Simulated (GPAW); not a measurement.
Set up this calculation in GPAW 26.7.0, as an ASE script.

| Property | Result |
| --- | --- |
| Task | relaxation of cell and atoms |
| Functional | RPBE |
| Potentials or basis | the program's PAW data sets (release 1.2.1) made for this functional |
| Cutoff | 800 eV |
| Basis | pw |
| k mesh | 9 × 9 × 9 |
| Occupations | fermi-dirac, width 0.05 eV |
| Spin | no spin polarisation |
| Maxiter | 150 |
| Optimizer | BFGS |
| Fmax | 0.02 eV/Å |
| Max steps | 60 |
| Convergence | density=1e-05 forces=0.0001 |

The structure of BeS lies in POSCAR:

```
BeS
1.0
    0.0000000000      2.4250000000      2.4250000000
    2.4250000000      0.0000000000      2.4250000000
    2.4250000000      2.4250000000      0.0000000000
S Be
1 1
Direct
    0.7500000000      0.7500000000      0.7500000000
    0.0000000000      0.0000000000      0.0000000000
```

One way to write it, as run:

run.py

```python
from ase.filters import FrechetCellFilter
from ase.io import read, write
from ase.optimize import BFGS
from gpaw import GPAW, PW

atoms = read('POSCAR')

calc = GPAW(mode=PW(800),
            xc='RPBE',
            kpts={'size': (9, 9, 9), 'gamma': True},
            occupations={'name': 'fermi-dirac', 'width': 0.05},
            nbands=11,
            convergence={'density': 1e-05, 'forces': 0.0001},
            maxiter=150,
            txt='gpaw.txt')
atoms.calc = calc
opt = BFGS(FrechetCellFilter(atoms), trajectory='relax.traj', logfile='-')
done = opt.run(fmax=0.02, steps=60)
calc.write('gs.gpw')
write('result.traj', atoms)
print('Converged:', done)
print('Cell:', atoms.cell.cellpar().round(4))
print('Volume:', round(atoms.get_volume(), 4))
print(atoms.get_scaled_positions().round(5))
```

Potentials or basis: the program's PAW data sets (release 1.2.1) made for this functional, pw.

Launch:

```sh
$ OMP_NUM_THREADS=1 python run.py
```

Results of the run:

- Relaxed volume: 14.95 Å³/atom
- Relaxed cell: a = 3.484 Å, b = 3.484 Å, c = 3.484 Å, α = 60.00°, β = 60.00°, γ = 60.00°
- Space group after relaxing (to 0.05 Å): F-43m (No. 216)
- Energy gained by relaxing: 10.2 meV/atom
- Ionic steps: 3
- Pressure after relaxing: 0.1 GPa
- Band gap on the k mesh: 3.41 eV, indirect (least direct gap 5.63 eV)

Caveat: the real-space grid changes only in steps as the cell moves; an odd mesh through Γ misses points on the zone boundary, where band edges often lie.

Run time: 37 s on 1 thread of Arm Neoverse V1, on a shared host, peak memory 0.17 GiB.
